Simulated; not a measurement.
# VRu: input and output of an SCF run

The cell (2 atoms) is VRu as an experimental structure (space group P4/mmm). Source: COD entry 1528182; the sample's temperature and pressure aren't taken into account, and it need not be the stable phase.

Computed with an electronic-structure code, DFT, PBE, PAW, plane waves, scalar-relativistic.

Input:

```yaml
crystal:
  lattice:
    - [2.944, 0.0, 0.0]
    - [0.0, 2.944, 0.0]
    - [0.0, 0.0, 3.126]
  atoms:
    - { symbol: V, position: [0.5, 0.5, 0.5], spin: 2.0 }
    - { symbol: Ru, position: [0.0, 0.0, 0.0], spin: 2.0 }
  symmetry: { detect: false, time_reversal: true }
magnetization:
  spin_polarized: true
hamiltonian:
  xc: pbe
  pseudopotentials: { kind: paw }
basis:
  ecutwfc: 420
kpoints:
  mp_grid: { grid: [8, 8, 8] }
scf:
  occupations: { method: fermi_dirac, width: 0.1 }
  lower_state_search: "off"
output:
  forces: true
  stress: true
```

Output (shortened):

```
Pseudopotentials: kind: paw
Pseudopotential: V, paw, valence charge 13, recommended cutoff 420 eV (normal), V.paw
Pseudopotential: Ru, paw, valence charge 16, recommended cutoff 420 eV (normal), Ru.paw
Functional definition: PBE
Crystal: 2 atoms, lattice volume = 27.093 Å³
Basis set: ecut = 420 eV, 535 PW (Γ), exchange–correlation on 40×40×48 points (8 copies of the dense FFT grid, shifted against one another)
Bands: 21, of which v1, the nominal top of the filled ones, is band 15 counted from 1 (14 counted from 0)
Symmetry: 1 space group operations
k-points: 260 of 512 (time reversal used)
Non-local potential: V, projectors of the file, l = 0: 3, l = 1: 2, l = 2: 3, l = 3: 1
Non-local potential: Ru, projectors of the file, l = 0: 3, l = 1: 2, l = 2: 2, l = 3: 1
Initial density: superposition of atomic densities (chi_scale 0.1, normalization cell)
Starting moments: Σ|m| = 4 μB on 2 of 2 sites
Initial wavefunctions: pseudopotential atomic-orbital guess
Functional: x = pbe(κ = 0.804, μ = 0.2195149727645171), c = pbe(β = 0.06672455060314922)
SCF iter   1: F=—  HF=-8792.244434 eV  |F-HF|=—  |Δ(HF+E_count)|=         —  Δρ=1.64e-1 (↑1.64e-1 ↓9.73e-2)  dr2=1.13e1  dr2_m=2.70e0  M=1.279 μB ∫|m|=1.281 μB  β_m=0.30  ethr=3.10e-3  ⟨swp⟩=5.0  Hψ=42563  notcnv=0
preconditioner: auto → none  [metal: Δε(μ)=0.008 eV  Ē_g=6.776 eV  σ=0.100 eV  W_gap=0.02  n_scr=6 (ndim 8)  ℏωp=25.7 eV  f_vac=0.000  D(μ)=2.20/eV (n_scr^D=26)  sad-step TF]
SCF iter   2: F=—  HF=-8791.514761 eV  |F-HF|=—  |Δ(HF+E_count)|=   7.30e-1  Δρ=1.19e-1 (↑1.19e-1 ↓6.38e-2)  dr2=1.90e0  dr2_m=1.77e0  M=0.993 μB ∫|m|=1.001 μB  β_m=0.30  ethr=3.10e-3  ⟨swp⟩=2.2  Hψ=22370  notcnv=0  defer=32
SCF iter   3: F=—  HF=-8791.455914 eV  |F-HF|=—  |Δ(HF+E_count)|=   5.88e-2  Δρ=7.24e-2 (↑7.24e-2 ↓6.02e-2)  dr2=1.89e0  dr2_m=7.96e-1  M=1.027 μB ∫|m|=1.033 μB  β_m=0.30  ethr=3.10e-3  ⟨swp⟩=2.4  Hψ=20510  notcnv=0  defer=32
SCF iter   4: F=—  HF=-8791.406281 eV  |F-HF|=—  |Δ(HF+E_count)|=   4.96e-2  Δρ=4.58e-2 (↑4.13e-2 ↓4.58e-2)  dr2=3.54e-2  dr2_m=4.55e-1  M=0.954 μB ∫|m|=0.962 μB  β_m=0.30  ethr=3.10e-3  ⟨swp⟩=2.1  Hψ=17356  notcnv=0  defer=3
SCF iter   5: F=—  HF=-8791.482869 eV  |F-HF|=—  |Δ(HF+E_count)|=   7.66e-2  Δρ=3.41e-2 (↑3.41e-2 ↓3.16e-2)  dr2=1.90e-2  dr2_m=2.65e-1  M=0.885 μB ∫|m|=0.893 μB  β_m=0.30  ethr=1.22e-4  ⟨swp⟩=2.0  Hψ=22309  notcnv=0  defer=3
SCF iter   6: F=—  HF=-8791.519502 eV  |F-HF|=—  |Δ(HF+E_count)|=   3.66e-2  Δρ=2.52e-2 (↑2.52e-2 ↓2.51e-2)  dr2=8.12e-5  dr2_m=1.57e-1  M=0.831 μB ∫|m|=0.841 μB  β_m=0.30  ethr=6.54e-5  ⟨swp⟩=1.5  Hψ=12087  notcnv=0  defer=3
[... 5 iterations left out ...]
SCF iter  12: F=—  HF=-8791.586013 eV  |F-HF|=—  |Δ(HF+E_count)|=   1.69e-3  Δρ=2.65e-3 (↑2.65e-3 ↓2.09e-3)  dr2=1.96e-4  dr2_m=1.36e-3  M=0.407 μB ∫|m|=0.486 μB  β_m=0.87  ethr=4.18e-8  ⟨swp⟩=3.0  Hψ=25446  notcnv=0  defer=2
SCF iter  13: F=—  HF=-8791.588114 eV  |F-HF|=—  |Δ(HF+E_count)|=   2.10e-3  Δρ=1.95e-3 (↑1.70e-3 ↓1.95e-3)  dr2=1.18e-3  dr2_m=5.17e-4  M=0.313 μB ∫|m|=0.384 μB  β_m=0.83  ethr=4.18e-8  ⟨swp⟩=3.1  Hψ=27763  notcnv=0  defer=2
SCF iter  14: F=—  HF=-8791.588756 eV  |F-HF|=—  |Δ(HF+E_count)|=   6.42e-4  Δρ=1.25e-3 (↑1.25e-3 ↓9.64e-4)  dr2=4.51e-5  dr2_m=2.99e-4  M=0.199 μB ∫|m|=0.260 μB  β_m=0.47  ethr=4.18e-8  ⟨swp⟩=3.0  Hψ=27911  notcnv=0  defer=2
SCF iter  15: F=—  HF=-8791.589458 eV  |F-HF|=—  |Δ(HF+E_count)|=   7.02e-4  Δρ=6.30e-4 (↑6.30e-4 ↓5.92e-4)  dr2=3.11e-5  dr2_m=8.25e-5  M=0.120 μB ∫|m|=0.145 μB  β_m=0.78  ethr=4.18e-8  ⟨swp⟩=2.9  Hψ=23168  notcnv=0  defer=2
SCF iter  16: F=—  HF=-8791.589665 eV  |F-HF|=—  |Δ(HF+E_count)|=   2.07e-4  Δρ=3.37e-4 (↑2.52e-4 ↓3.37e-4)  dr2=1.66e-5  dr2_m=1.75e-5  M=0.041 μB ∫|m|=0.049 μB  β_m=0.82  ethr=4.18e-8  ⟨swp⟩=3.0  Hψ=22633  notcnv=0  defer=2
SCF iter  17: F=—  HF=-8791.589697 eV  |F-HF|=—  |Δ(HF+E_count)|=   3.18e-5  Δρ=1.20e-4 (↑1.09e-4 ↓1.20e-4)  dr2=2.04e-6  dr2_m=2.65e-6  M=0.013 μB ∫|m|=0.014 μB  β_m=0.91  ethr=4.18e-8  ⟨swp⟩=2.0  Hψ=19117  notcnv=0  defer=2
SCF iter  18: F=—  HF=-8791.589702 eV  |F-HF|=—  |Δ(HF+E_count)|=   5.30e-6  Δρ=3.24e-5 (↑2.45e-5 ↓3.24e-5)  dr2=4.20e-7  dr2_m=1.26e-7  M=0.002 μB ∫|m|=0.002 μB  β_m=0.95  ethr=7.04e-9  ⟨swp⟩=2.1  Hψ=18660  notcnv=0  defer=2
iter 19 did not close the SCF: its close was put off for a magnetic moment that had not settled (scf_convergence_deferred on its scf_iter line)
SCF iter  19: F=-8791.589702 eV  HF=-8791.589702 eV  |F-HF|=2.39e-9  |Δ(HF+E_count)|=   2.24e-7  Δρ=9.42e-6 (↑9.42e-6 ↓6.23e-6)  dr2=1.63e-8  dr2_m=1.22e-8  M=0.001 μB ∫|m|=0.002 μB  β_m=0.98  ethr=3.45e-10  ⟨swp⟩=2.8  Hψ=39036  notcnv=0
iter 20 did not close the SCF: its close was put off for a magnetic moment that had not settled (scf_convergence_deferred on its scf_iter line)
SCF iter  20: F=-8791.589702 eV  HF=-8791.589702 eV  |F-HF|=3.11e-8  |Δ(HF+E_count)|=   4.15e-8  Δρ=6.02e-6 (↑4.39e-6 ↓6.02e-6)  dr2=3.49e-8  dr2_m=5.26e-10  M=0.000 μB ∫|m|=0.000 μB  β_m=0.81  ethr=5.62e-11  ⟨swp⟩=2.0  Hψ=37396  notcnv=0
iter 21 did not close the SCF: its close was put off for a magnetic moment that had not settled (scf_convergence_deferred on its scf_iter line)
SCF iter  21: F=-8791.589702 eV  HF=-8791.589702 eV  |F-HF|=8.45e-9  |Δ(HF+E_count)|=   1.50e-9  Δρ=3.04e-6 (↑3.04e-6 ↓1.98e-6)  dr2=9.26e-9  dr2_m=2.28e-10  M=0.000 μB ∫|m|=0.000 μB  β_m=0.68  ethr=5.62e-11  ⟨swp⟩=1.9  Hψ=30013  notcnv=0
iter 22 did not close the SCF: its close was put off for a magnetic moment that had not settled (scf_convergence_deferred on its scf_iter line)
SCF iter  22: F=-8791.589702 eV  HF=-8791.589702 eV  |F-HF|=1.22e-9  |Δ(HF+E_count)|=  1.82e-12  Δρ=1.49e-6 (↑1.49e-6 ↓6.71e-7)  dr2=1.32e-9  dr2_m=8.93e-11  M=0.000 μB ∫|m|=0.000 μB  β_m=0.65  ethr=3.19e-11  ⟨swp⟩=1.6  Hψ=24946  notcnv=0
SCF iter  23: F=-8791.589702 eV  HF=-8791.589702 eV  |F-HF|=3.64e-11  |Δ(HF+E_count)|=  2.55e-10  Δρ=3.74e-7 (↑3.74e-7 ↓3.19e-7)  dr2=5.40e-11  dr2_m=1.94e-11  M=0.000 μB ∫|m|=0.000 μB  ethr=4.54e-12  ⟨swp⟩=1.0  Hψ=26994  notcnv=0
WARN: the starting moments were not kept: the SCF closed with an absolute magnetisation of 1.0e-4 μB, where they sum to 4 μB in size (2 sites). That is at most 0.1 of that sum. Measured as dr2_m measures the in/out step, that magnetisation stands 6.6e-9 eV from none, at or under the dr2_threshold of 1.0e-7 eV: it is no larger than a step whose dr2_m would equal this threshold. The system may hold no moment; this SCF shows only that its start led to no more than that. [...]
SCF 1 converged in 23 iterations: F = -8791.589702 eV  dr2 = 5.40e-11
  greatest PAW one-centre occupation: 1.000 electrons in one spin orbital (limit 2), on the V atom at site 0 (counted from 0), in its partial waves of l = 0
SCF converged after 23 iterations
Magnetization: 0.0001 μB (14.5000 up, 14.5000 down)
Absolute magnetization: 0.0001 μB (∫|ρ↑−ρ↓|, with the PAW one-centre terms)
Spin contamination: 0.0000 ħ² per cell (⟨S²⟩ above its minimum at these occupations)
Per-site moments (μB) at R_I (Å): [(8.4569e-5, 1.0738), (-1.6543e-6, 1.0738)]
Free energy (F): -8791.589702 eV
Harris-Foulkes:  -8791.589702 eV  (|F-HF|=3.64e-11)
Internal energy: -8791.485349 eV  (E = F + TS)
E sigma→0 (E₀):  -8791.537526 eV
Entropy (-TS):   -0.104354 eV (-52.177 meV/atom)
Fermi energy:    20.599909 eV
--- Per-component energies (eV) ---
  E_band       = -209.806641
  E_kinetic    = 850.462910
  E_local      = -2174.696974  (includes V_loc(G=0)·N_el)
  E_nonlocal   = 296.240601
  E_hartree    = 820.659583
  E_xc         = -321.432158
  E_vxc        = -405.165199  (∫ρ·V_xc dr)
  E_paw        = -4572.610595  (= ΣΔE_a)
  E_vpaw       = -417.967030  (= ΣTr[D̂ρ^β])
  E_aug_tail   = 0.000090  (compensation charges beyond the density's cutoff)
  E_ewald      = -3690.108806
  E_smearing   = -0.104354  (= −TS)
  E_closure    = 0.000000  (closes the sum)
  Σ components = -8791.589702   (vs F -8791.589702, Δ=0.00e0)
--- Forces (eV/Å), atoms counted from 1 ---
  atom   1  V     -0.00000000     0.00000000     0.00000000
  atom   2  Ru     0.00000000     0.00000000     0.00000000
  max |Σ_I F_I| component: 3.81e-9 eV/Å
--- Stress (GPa, compression-positive) ---
        2.001753       0.000000       0.000000
        0.000000       2.001753       0.000000
        0.000000       0.000000      -0.347877
  P = ⅓ Tr σ = 1.2185 GPa (12.185 kbar)
```

The program warns that the starting moments weren't kept.

The run took 31 s on 2 threads of Arm Neoverse V2, with other jobs on the host, peak memory 0.54 GiB.
